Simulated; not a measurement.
# CdWO4: from the start to rest

Aim: in CdWO4, a crystal from a database, its volume scaled a little, relax cell and atoms, then read levels, charges and fields where it ends.

Method: DFT, PBE, with U_eff = 2.76 eV on W d, U_eff = 6.4 eV on O p, collinear spin, plane waves, PAW.

**1. The structure**

The structure is monoclinic, space group P2/c (No. 13). The conventional cell has a = 4.979 Å, b = 5.797 Å, c = 5.019 Å, α = 90.00°, β = 91.50°, γ = 90.00°. Cd (site symmetry 2) is surrounded by 6 O at 2.17 to 2.40 Å. W (site symmetry 2) is surrounded by 6 O at 1.76 to 2.13 Å. Around O (site symmetry 1) lie 2 W at 1.89 to 2.13 Å and 1 Cd at 2.17 Å. Around O (site symmetry 1) lie 1 W at 1.76 Å and 2 Cd at 2.26 to 2.40 Å.

In its conventional cell, by symmetry (the run takes the cell typed in the input):

```cif
data_structure
_symmetry_space_group_name_H-M 'P2/c'
_symmetry_Int_Tables_number 13
_cell_length_a 4.9793
_cell_length_b 5.7971
_cell_length_c 5.0188
_cell_angle_alpha 90.000
_cell_angle_beta 91.500
_cell_angle_gamma 90.000
_cell_volume 144.82
loop_
_atom_site_label
_atom_site_type_symbol
_atom_site_symmetry_multiplicity
_atom_site_Wyckoff_symbol
_atom_site_fract_x
_atom_site_fract_y
_atom_site_fract_z
_atom_site_occupancy
Cd1 Cd 2 f 0.50000 0.69790 0.25000 1
W1 W 2 e 0.00000 0.17840 0.25000 1
O1 O 4 g 0.20300 0.09600 0.95200 1
O2 O 4 g 0.24100 0.37100 0.38200 1
```

The first density is read from a saved solution for the starting cell.

**2. Relaxing**

The input, input.yaml:

```yaml
crystal:
  lattice:
    - [4.97929562, 0.0, 0.0]
    - [0.0, 5.7971036, 0.0]
    - [-0.13137581, 0.0, 5.01706344]
  atoms:
    - { symbol: Cd, position: [0.5, 0.6979, 0.25] }
    - { symbol: Cd, position: [0.5, 0.3021, 0.75] }
    - { symbol: W, position: [0.0, 0.1784, 0.25] }
    - { symbol: W, position: [0.0, 0.8216, 0.75] }
    - { symbol: O, position: [0.203, 0.096, 0.952] }
    - { symbol: O, position: [0.797, 0.096, 0.548] }
    - { symbol: O, position: [0.797, 0.904, 0.048] }
    - { symbol: O, position: [0.203, 0.904, 0.452] }
    - { symbol: O, position: [0.241, 0.371, 0.382] }
    - { symbol: O, position: [0.759, 0.371, 0.118] }
    - { symbol: O, position: [0.759, 0.629, 0.618] }
    - { symbol: O, position: [0.241, 0.629, 0.882] }
kpoints:
  mp_grid: { grid: [4, 3, 4], shift: [0, 0, 0] }
magnetization:
  spin_polarized: true
scf:
  occupations: { method: fermi_dirac }
  lower_state_search: "off"
hamiltonian:
  pseudopotentials: { kind: paw }
  xc: pbe
  hubbard:
    projectors: all-electron-ortho-atomic
    sites: [{ species: W, l: d, u_eff: 2.76 }, { species: O, l: p, u_eff: 6.4 }]
basis:
  ecutwfc: 420
  fft_grid_basis: typed
relax:
  max_steps: 60
  cell: { p_target: 0.0 }
output:
  forces: true
  stress: true
  eigenvalues: true
  bader: true
  populations: true
  elf: true
  write_potential: true
  volumetric_format: npy
  dos:
    e_range: [-12, 8]
    de: 0.05
    projected: { site_lists: { Cd: [Cd], O: [O], W: [W] } }
  write_density: true
checkpoint:
  read: saved_state
```

Command:

```sh
$ dft run input.yaml --threads 2 --pin off --max-ram 4096MiB --backend cpu --events-out ev --progress --plain --runs-dir out
```

The program printed:

```text
Warning: checkpoint.read: basis.xc_grid differs: saved 1, current 2 (points along each axis for each point of the dense box; where the key is left out runs that use forces, runs that use the stress, dielectric runs by a finite field, finite-displacement phonons, runs of phonons.displacement_patterns under a GGA or a meta-GGA, phonons by method: dfpt, dielectric runs by the response, runs on support functions, runs on PAW files under a meta-GGA or a hybrid on one, runs at kind: all_electron or under a hybrid on a GGA, runs under a text's formulas of a gradient, and runs on PAW files that evaluate rPW86 or Becke's exchange or LYP's correlation can take a finer level, which can go by the root key accuracy; a number is taken as typed: the saved number, typed, holds this deck to the state's level, where the deck is accepted there); the SCF iterates at this deck's level from the saved density; a trajectory continued from that state goes on on another energy surface; basis.xc_grid: 1, typed and accepted, keeps it on the saved one
Warning: RAYON_NUM_THREADS=2 ignored (pool sized by the plan → 2); use --threads N
Cd: projections on atomic orbitals take those of the free atom [Ar 3d10] 4s2 4p6 4d10 5s2, of charge +0.00 (hamiltonian.pseudopotentials.projection_atoms); the dataset's partial waves leave at most 1.3e-5 of an orbital's norm unspanned inside its sphere
W: projections on atomic orbitals take those of the free atom [Kr 4d10 4f14] 5s2 5p6 5d4 6s2, of charge +0.00 (hamiltonian.pseudopotentials.projection_atoms); the dataset's partial waves leave at most 6.5e-5 of an orbital's norm unspanned inside its sphere
O: projections on atomic orbitals take those of the free atom [He] 2s2 2p4, of charge +0.00 (hamiltonian.pseudopotentials.projection_atoms); the dataset's partial waves leave at most 1.9e-8 of an orbital's norm unspanned inside its sphere
band count auto-derived: 74 (N_el = 116.0; filled up to band 58; 70 by the electrons, moments and atoms)
Engine: dft, x86_64-unknown-linux-gnu
Pseudopotentials: kind: paw
Pseudopotential: Cd, paw, valence charge 20, recommended cutoff 420 eV (normal), Cd.paw
Pseudopotential: W, paw, valence charge 14, recommended cutoff 420 eV (normal), W.paw
Pseudopotential: O, paw, valence charge 6, recommended cutoff 420 eV (normal), O.paw
Functional definition: PBE
  parameter kappa = 0.804
  parameter beta = 0.06672455060314922
  exchange = pbe_x(kappa = kappa, mu = beta*pi^2/3)
  correlation = pbe_c(beta = beta)
Crystal: 12 atoms, lattice volume = 144.820 Å³
Basis set: ecut = 420 eV, 2839 PW (Γ), exchange–correlation on 72×80×72 points (8 copies of the dense FFT grid, shifted against one another)
Bands: 74, of which v1, the nominal top of the filled ones, is band 58 counted from 1 (57 counted from 0)
Symmetry: 4 space group operations
Space group: P2/c (ITA 13), of the structure as read, at distance tolerance 5.3e-5 Å
k-points: 20 of 48
Non-local potential: Cd, projectors of the file, l = 0: 3, l = 1: 2, l = 2: 2, l = 3: 1
Non-local potential: W, projectors of the file, l = 0: 3, l = 1: 2, l = 2: 2, l = 3: 1
Non-local potential: O, projectors of the file, l = 0: 2, l = 1: 2, l = 2: 1
PAW form: soft (Blöchl's): semilocal exchange-correlation on the pseudo side does not see the compensation charge
PAW one-centre angular grid: Cd, 590 points (default); XC on 64 Gauss nodes
PAW one-centre angular grid: W, 590 points (default); XC on 64 Gauss nodes
PAW one-centre angular grid: O, 110 points (default); XC on 64 Gauss nodes
Initial density: read from a saved state, or passed on in memory by an earlier SCF of this step, an earlier step, the calling program or the single point that the run made first
Initial wavefunctions: pseudopotential atomic-orbital guess
Functional: x = pbe(κ = 0.804, μ = 0.2195149727645171), c = pbe(β = 0.06672455060314922)
iter 1 solved again at ethr=3.10e-6 eV; its pass at ethr=3.10e-3 eV (dr2=3.59e-3 eV) is discarded
SCF iter   1: F=—  HF=-41793.155128 eV  |F-HF|=—  |Δ(HF+E_count)|=         —  Δρ=2.94e-3 (↑2.94e-3 ↓2.94e-3)  dr2=3.41e-3  dr2_m=0.00e0  M=0.000 μB ∫|m|=0.000 μB  β_m=0.30  ethr=3.10e-6  ⟨swp⟩=3.0  Hψ=8540  notcnv=0
preconditioner: auto → Resta (q_TF=auto, 2.629 Å⁻¹)  ε∞=5.4  [insulator: Δε(μ)=4.047 eV  Ē_g=13.529 eV  σ=0.100 eV  W_gap=1.00  n_scr=40 (ndim 8)  ℏωp=28.3 eV  f_vac=0.057  D(μ)=0.00/eV (n_scr^D=0)  ε∞_Penn≈5.4]
spin=Collinear: Resta preconditioning applied to the charge; magnetization (m = ρ↑ − ρ↓) channel mixes plain (no charge-response kernel on spin).
SCF iter   2: F=—  HF=-41793.197973 eV  |F-HF|=—  |Δ(HF+E_count)|=   4.28e-2  Δρ=2.10e-3 (↑2.10e-3 ↓2.10e-3)  dr2=1.75e-3  dr2_m=0.00e0  M=0.000 μB ∫|m|=0.000 μB  β_m=0.65  ethr=2.94e-6  ⟨swp⟩=2.4  Hψ=2126  notcnv=0
SCF iter   3: F=—  HF=-41793.247602 eV  |F-HF|=—  |Δ(HF+E_count)|=   4.96e-2  Δρ=9.06e-5 (↑9.06e-5 ↓9.06e-5)  dr2=3.89e-5  dr2_m=0.00e0  M=0.000 μB ∫|m|=0.000 μB  β_m=0.60  ethr=1.51e-6  ⟨swp⟩=2.0  Hψ=2760  notcnv=0
SCF iter   4: F=—  HF=-41793.247611 eV  |F-HF|=—  |Δ(HF+E_count)|=   8.87e-6  Δρ=3.50e-5 (↑3.50e-5 ↓3.50e-5)  dr2=5.79e-6  dr2_m=0.00e0  M=0.000 μB ∫|m|=0.000 μB  β_m=0.76  ethr=3.36e-8  ⟨swp⟩=2.1  Hψ=2127  notcnv=0
SCF iter   5: F=—  HF=-41793.247618 eV  |F-HF|=—  |Δ(HF+E_count)|=   7.14e-6  Δρ=1.34e-5 (↑1.34e-5 ↓1.34e-5)  dr2=1.26e-6  dr2_m=0.00e0  M=0.000 μB ∫|m|=0.000 μB  β_m=0.88  ethr=4.99e-9  ⟨swp⟩=2.0  Hψ=2052  notcnv=0
SCF iter   6: F=—  HF=-41793.247619 eV  |F-HF|=—  |Δ(HF+E_count)|=   9.16e-7  Δρ=4.43e-6 (↑4.43e-6 ↓4.43e-6)  dr2=1.18e-7  dr2_m=0.00e0  M=0.000 μB ∫|m|=0.000 μB  β_m=0.84  ethr=1.09e-9  ⟨swp⟩=2.0  Hψ=2243  notcnv=0
SCF iter   7: F=-41793.247619 eV  HF=-41793.247619 eV  |F-HF|=1.18e-8  |Δ(HF+E_count)|=   5.23e-8  Δρ=2.12e-6 (↑2.12e-6 ↓2.12e-6)  dr2=1.96e-8  dr2_m=0.00e0  M=0.000 μB ∫|m|=0.000 μB  ethr=8.62e-11  ⟨swp⟩=8.5  Hψ=8760  notcnv=0
SCF 1 converged in 7 iterations: F = -41793.247619 eV  dr2 = 1.96e-8
relax step   1: F+E_penalty+E_count = -41793.24761898 eV  Δ(F+E_penalty+E_count) = +0.000e0 eV  max|allowed force component| = 9.602e-1 eV/Å  Δτ_max = 0.0000 Å  P = +12.574 GPa  Ω = 144.820 Å³  (7 SCF iters, dr2 threshold 1.00e-7 eV, accepted)
Crystal: 12 atoms, lattice volume = 154.146 Å³
Basis set: ecut = 420 eV, 3005 PW (Γ), exchange–correlation on 72×80×72 points (8 copies of the dense FFT grid, shifted against one another)
Initial density: handed on by an earlier stage of this run
Initial wavefunctions: those handed on with the density
iter 1 solved again at ethr=2.17e-4 eV; its pass at ethr=3.10e-3 eV (dr2=2.52e-1 eV) is discarded
SCF iter   1: F=—  HF=-41793.588746 eV  |F-HF|=—  |Δ(HF+E_count)|=         —  Δρ=6.66e-3 (↑6.66e-3 ↓6.66e-3)  dr2=2.51e-1  dr2_m=0.00e0  M=0.000 μB ∫|m|=0.000 μB  β_m=0.30  ethr=2.17e-4  ⟨swp⟩=1.9  Hψ=6227  notcnv=0
preconditioner: auto → Resta (q_TF=auto, 2.602 Å⁻¹)  ε∞=5.5  [insulator: Δε(μ)=3.666 eV  Ē_g=12.898 eV  σ=0.100 eV  W_gap=1.00  n_scr=40 (ndim 8)  ℏωp=27.4 eV  f_vac=0.081  D(μ)=0.00/eV (n_scr^D=0)  ε∞_Penn≈5.5]
spin=Collinear: Resta preconditioning applied to the charge; magnetization (m = ρ↑ − ρ↓) channel mixes plain (no charge-response kernel on spin).
SCF iter   2: F=—  HF=-41793.543147 eV  |F-HF|=—  |Δ(HF+E_count)|=   4.56e-2  Δρ=3.54e-3 (↑3.54e-3 ↓3.54e-3)  dr2=7.19e-2  dr2_m=0.00e0  M=0.000 μB ∫|m|=0.000 μB  β_m=0.43  ethr=2.17e-4  ⟨swp⟩=1.0  Hψ=1480  notcnv=0
SCF iter   3: F=—  HF=-41793.527457 eV  |F-HF|=—  |Δ(HF+E_count)|=   1.57e-2  Δρ=1.51e-3 (↑1.51e-3 ↓1.51e-3)  dr2=1.40e-2  dr2_m=0.00e0  M=0.000 μB ∫|m|=0.000 μB  β_m=0.64  ethr=6.20e-5  ⟨swp⟩=2.0  Hψ=2321  notcnv=0
SCF iter   4: F=—  HF=-41793.525436 eV  |F-HF|=—  |Δ(HF+E_count)|=   2.02e-3  Δρ=3.58e-4 (↑3.58e-4 ↓3.58e-4)  dr2=1.05e-3  dr2_m=0.00e0  M=0.000 μB ∫|m|=0.000 μB  β_m=0.72  ethr=1.20e-5  ⟨swp⟩=2.3  Hψ=2341  notcnv=0
SCF iter   5: F=—  HF=-41793.525637 eV  |F-HF|=—  |Δ(HF+E_count)|=   2.02e-4  Δρ=2.08e-4 (↑2.08e-4 ↓2.08e-4)  dr2=2.70e-4  dr2_m=0.00e0  M=0.000 μB ∫|m|=0.000 μB  β_m=0.72  ethr=9.08e-7  ⟨swp⟩=2.0  Hψ=2266  notcnv=0
SCF iter   6: F=—  HF=-41793.525711 eV  |F-HF|=—  |Δ(HF+E_count)|=   7.34e-5  Δρ=6.48e-5 (↑6.48e-5 ↓6.48e-5)  dr2=2.63e-5  dr2_m=0.00e0  M=0.000 μB ∫|m|=0.000 μB  β_m=0.85  ethr=2.33e-7  ⟨swp⟩=2.0  Hψ=2036  notcnv=0
SCF iter   7: F=—  HF=-41793.525744 eV  |F-HF|=—  |Δ(HF+E_count)|=   3.32e-5  Δρ=2.44e-5 (↑2.44e-5 ↓2.44e-5)  dr2=2.99e-6  dr2_m=0.00e0  M=0.000 μB ∫|m|=0.000 μB  β_m=0.85  ethr=2.27e-8  ⟨swp⟩=2.0  Hψ=2288  notcnv=0
SCF iter   8: F=-41793.525747 eV  HF=-41793.525747 eV  |F-HF|=3.87e-7  |Δ(HF+E_count)|=   3.09e-6  Δρ=6.07e-6 (↑6.07e-6 ↓6.07e-6)  dr2=2.04e-7  dr2_m=0.00e0  M=0.000 μB ∫|m|=0.000 μB  ethr=1.03e-9  ⟨swp⟩=11.7  Hψ=10828  notcnv=0
SCF 2 converged in 8 iterations: F = -41793.525747 eV  dr2 = 2.04e-7
relax step   2: F+E_penalty+E_count = -41793.52574720 eV  Δ(F+E_penalty+E_count) = -2.781e-1 eV  max|allowed force component| = 4.773e-1 eV/Å  Δτ_max = 0.0384 Å  P = -1.476 GPa  Ω = 154.146 Å³  energy of the carried Pulay correction = -3.839e-2 eV  (8 SCF iters, dr2 threshold 1.20e-6 eV, accepted)
Crystal: 12 atoms, lattice volume = 153.286 Å³
Basis set: ecut = 420 eV, 2991 PW (Γ), exchange–correlation on 72×80×72 points (8 copies of the dense FFT grid, shifted against one another)
iter 1 solved again at ethr=1.57e-5 eV; its pass at ethr=3.10e-3 eV (dr2=1.82e-2 eV) is discarded
SCF iter   1: F=—  HF=-41793.550873 eV  |F-HF|=—  |Δ(HF+E_count)|=         —  Δρ=1.69e-3 (↑1.69e-3 ↓1.69e-3)  dr2=1.83e-2  dr2_m=0.00e0  M=0.000 μB ∫|m|=0.000 μB  β_m=0.30  ethr=1.57e-5  ⟨swp⟩=2.0  Hψ=6721  notcnv=0
preconditioner: auto → Resta (q_TF=auto, 2.604 Å⁻¹)  ε∞=5.4  [insulator: Δε(μ)=3.888 eV  Ē_g=13.043 eV  σ=0.100 eV  W_gap=1.00  n_scr=40 (ndim 8)  ℏωp=27.5 eV  f_vac=0.067  D(μ)=0.00/eV (n_scr^D=0)  ε∞_Penn≈5.4]
spin=Collinear: Resta preconditioning applied to the charge; magnetization (m = ρ↑ − ρ↓) channel mixes plain (no charge-response kernel on spin).
SCF iter   2: F=—  HF=-41793.548110 eV  |F-HF|=—  |Δ(HF+E_count)|=   2.76e-3  Δρ=1.14e-3 (↑1.14e-3 ↓1.14e-3)  dr2=7.69e-3  dr2_m=0.00e0  M=0.000 μB ∫|m|=0.000 μB  β_m=0.54  ethr=1.57e-5  ⟨swp⟩=1.0  Hψ=1480  notcnv=0
SCF iter   3: F=—  HF=-41793.546199 eV  |F-HF|=—  |Δ(HF+E_count)|=   1.91e-3  Δρ=3.10e-4 (↑3.10e-4 ↓3.10e-4)  dr2=5.55e-4  dr2_m=0.00e0  M=0.000 μB ∫|m|=0.000 μB  β_m=0.57  ethr=6.63e-6  ⟨swp⟩=2.0  Hψ=1964  notcnv=0
SCF iter   4: F=—  HF=-41793.546171 eV  |F-HF|=—  |Δ(HF+E_count)|=   2.79e-5  Δρ=1.21e-4 (↑1.21e-4 ↓1.21e-4)  dr2=6.97e-5  dr2_m=0.00e0  M=0.000 μB ∫|m|=0.000 μB  β_m=0.76  ethr=4.79e-7  ⟨swp⟩=2.0  Hψ=2099  notcnv=0
SCF iter   5: F=—  HF=-41793.546173 eV  |F-HF|=—  |Δ(HF+E_count)|=   1.96e-6  Δρ=2.96e-5 (↑2.96e-5 ↓2.96e-5)  dr2=5.84e-6  dr2_m=0.00e0  M=0.000 μB ∫|m|=0.000 μB  β_m=0.75  ethr=6.01e-8  ⟨swp⟩=2.0  Hψ=2253  notcnv=0
SCF iter   6: F=-41793.546173 eV  HF=-41793.546173 eV  |F-HF|=2.74e-8  |Δ(HF+E_count)|=   4.71e-7  Δρ=1.44e-5 (↑1.44e-5 ↓1.44e-5)  dr2=1.14e-6  dr2_m=0.00e0  M=0.000 μB ∫|m|=0.000 μB  ethr=1.03e-9  ⟨swp⟩=12.1  Hψ=10968  notcnv=0
SCF 3 converged in 6 iterations: F = -41793.546173 eV  dr2 = 1.14e-6
relax step   3: F+E_penalty+E_count = -41793.54617339 eV  Δ(F+E_penalty+E_count) = -2.043e-2 eV  max|allowed force component| = 1.906e-1 eV/Å  Δτ_max = 0.0155 Å  P = -0.472 GPa  Ω = 153.286 Å³  energy of the carried Pulay correction = -3.495e-2 eV  (6 SCF iters, dr2 threshold 1.20e-6 eV, accepted)
[... from here on, the SCF cycles and remarks between the steps are left out ...]
relax step   4: F+E_penalty+E_count = -41793.55527783 eV  Δ(F+E_penalty+E_count) = -9.104e-3 eV  max|allowed force component| = 1.331e-1 eV/Å  Δτ_max = 0.0064 Å  P = +0.076 GPa  Ω = 152.816 Å³  energy of the carried Pulay correction = -3.306e-2 eV  (6 SCF iters, dr2 threshold 1.20e-6 eV, accepted)
relax step   5: F+E_penalty+E_count = -41793.56060116 eV  Δ(F+E_penalty+E_count) = -5.323e-3 eV  max|allowed force component| = 2.439e-2 eV/Å  Δτ_max = 0.0134 Å  P = +0.257 GPa  Ω = 152.671 Å³  energy of the carried Pulay correction = -3.247e-2 eV  (6 SCF iters, dr2 threshold 1.11e-6 eV, accepted)
```

(Part 1 of 2 ends here.)

Time and hardware: the run behind this (12 atoms in its input) took 1.8 min (wall time) on 2 threads (processor not recorded). The program was a development build.
